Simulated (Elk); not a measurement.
MgAu with the speed of light scaled

```yaml
crystal:
  lattice:
    - [3.25900, 0.00000, 0.00000]
    - [0.00000, 3.25900, 0.00000]
    - [0.00000, 0.00000, 3.25900]
  atoms:
    - { symbol: Mg, position: [0.50000, 0.50000, 0.50000] }
    - { symbol: Au, position: [0.00000, 0.00000, 0.00000] }
```

The cell is entry 9008804 of the Crystallography Open Database, unrelaxed.

Computed with Elk 11.2.3 (with local patches); functional PBEsol, with spin–orbit coupling. Settings: a Γ-centred 10×10×10 k mesh, Fermi–Dirac smearing of 0.054 eV, R·Kmax = 7.5, lmax = 8, sphere radii Mg 2.22, Au 2.83 bohr, no spin polarisation. Methods: all-electron APW+lo with Dirac cores.

Elk adds spin–orbit coupling in a second variation, which leaves splittings of heavy p states low (gaps of thallium halides came out 0.2 eV above those of Dirac's equation). Elk's basis wasn't converged run by run.

The speed of light is multiplied by the factor in the first column at a fixed cell: 100 is the non-relativistic limit, and factors under 1 make relativity stronger than in nature. Core levels are depths below the Fermi level (valence top where gapped).

```json
{"c/c0": "0.85", "Au 5s (eV)": "119.7", "Au 4p splitting (eV)": "151.98", "sphere electrons − Z, Au": "-0.478"}
{"c/c0": "1", "Au 5s (eV)": "106.4", "Au 4p splitting (eV)": "97.21", "sphere electrons − Z, Au": "?"}
{"c/c0": "2", "Au 5s (eV)": "87.4", "Au 4p splitting (eV)": "19.83", "sphere electrons − Z, Au": "-0.619"}
{"c/c0": "100", "Au 5s (eV)": "82.4", "Au 4p splitting (eV)": "0.01", "sphere electrons − Z, Au": "-0.634"}
```

Q: Give the missing entry: row "1", column "sphere electrons − Z, Au".

A: -0.538.

Q: One more run gave Au 5s (eV) = 99.3, Au 4p splitting (eV) = 68.51, sphere electrons − Z, Au = -0.571. By which factor was the speed of light scaled?

A: 1.15. The s level of the table deepens steadily as c falls, which places it among the rows.

Q: How does the Au 4p splitting scale with c?

A: From c/c0 = 0.85 to 2 it falls from 151.98 to 19.83 eV, a power of c^-2.38. First-order theory gives c^−2; the excess comes from higher orders in (Z/c)², which pull the p1/2 state in.

Run times: 5 timed runs behind this (inputs of 2 atoms) took 5.1 to 6.7 min of wall time each (median 6.6 min), on one thread of Intel Xeon Platinum 8488C (Sapphire Rapids). Launch command: `OMP_NUM_THREADS=1 elk`. The hosts were shared with other jobs, which can slow a run.
